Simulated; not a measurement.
**Cu2S (Fm-3m): a single-point run**

Aim: a sound single-point run of Cu2S (Fm-3m). The structure is shown as the input types it.

Method: DFT PBE, scalar-relativistic, plane waves, PAW.

## 1. The structure to begin with

Symmetry: Fm-3m, No. 225, cubic system. Conventional cell: a = 10.494 Å, b = 10.494 Å, c = 10.494 Å, α = 90.00°, β = 90.00°, γ = 90.00°.

Structure file:

```
Cu S
1.0
     0.00000    5.24678    5.24678
     5.24678    0.00000    5.24678
     5.24678    5.24678    0.00000
Cu S
2 1
Cartesian
  7.8702 7.8702 7.8702
  2.6234 2.6234 2.6234
  0.0000 0.0000 0.0000
```

## 2. Running it

The input, input.yaml:

```yaml
crystal:
  lattice:
    - [0.0, 5.24678318, 5.24678318]
    - [5.24678318, 0.0, 5.24678318]
    - [5.24678318, 5.24678318, 0.0]
  atoms:
    - { symbol: Cu, position: [0.75, 0.75, 0.75] }
    - { symbol: Cu, position: [0.25, 0.25, 0.25] }
    - { symbol: S, position: [0.0, 0.0, 0.0] }
basis:
  ecutwfc: 420
  ecutrho_ratio: 4
kpoints:
  mp_grid: { grid: [8, 8, 8] }
hamiltonian:
  xc: pbe
scf:
  occupations: { method: gaussian, width: 0.05 }
  max_iter: 100
output:
  forces: true
  stress: true
```

On the command line:

```console
$ dft run input.yaml --threads 4 --pin off --max-ram 8192MiB --backend cpu --events-out ev --progress --plain --runs-dir out
```

Q: Will this input give a usable result? If not, why, and what should change?

The program finished normally. Convergence says nothing about whether the input makes sense.

The structure is inflated by the factor 1.89 between bohr and ångström. The shortest distance in the input is 4.54 Å, between atoms 1 (Cu) and 3 (S).

Remedy: divide the lengths by 1.8897.

Of two timed runs behind this (inputs of 3 atoms), the shorter took 0.86 s of wall time and the longer 3.4 s, on 4 threads of Arm Neoverse V1. Of these: PBE single point, 0.86 s. The hosts were shared with other jobs. The program was a development build.
